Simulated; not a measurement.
Computed with DFT PBE, scalar-relativistic, plane waves, PAW, and for the lanthanide a 4f-in-core norm-conserving potential. All cells share a 630 eV cutoff and Γ-centred k meshes spaced at most about 0.3 Å⁻¹ (about 0.25 or finer for metals, 2π included). No spin polarisation.

These are static total energies at zero pressure.

Two relaxed structures of DyCu:

A.

```xyz
4
Lattice="4.6935 0.0000 0.0000 -2.3467 4.0647 0.0000 0.0000 0.0000 4.7217" Properties=species:S:1:pos:R:3 pbc="T T T"
Dy    0.0000    2.7098    1.1804
Dy    2.3467    1.3549    3.5413
Cu    0.0000    0.0000    2.3609
Cu    0.0000    0.0000    0.0000
```

B.

```xyz
2
Lattice="3.4622 0.0000 0.0000 0.0000 3.4622 0.0000 0.0000 0.0000 3.4622" Properties=species:S:1:pos:R:3 pbc="T T T"
Dy    1.7311    1.7311    1.7311
Cu    0.0000    0.0000    0.0000
```

Question: Which is lower in energy, and by how much?

Answer: B is lower, by 175 meV/atom. A has space group P6_3/mmc (No. 194), 22.5 Å³/atom and no gap on its mesh; B has the caesium chloride type, space group Pm-3m (No. 221), 20.7 Å³/atom and no gap. Counting all near atoms (those within 1.25 times the shortest distance at each site; a plus sign parts nearer from farther groups), A has Dy 6+6, Cu 2 and B has Dy 8+6, Cu 8+6. The denser one is the lower, and pressure would at first widen the difference. Origin: A, invented; B, reached from a cell as deposited in COD, among other starts.

Cells relaxed within their symmetry can be saddle points.

The lanthanide is trivalent by construction, without f bands, f moments or other valences.
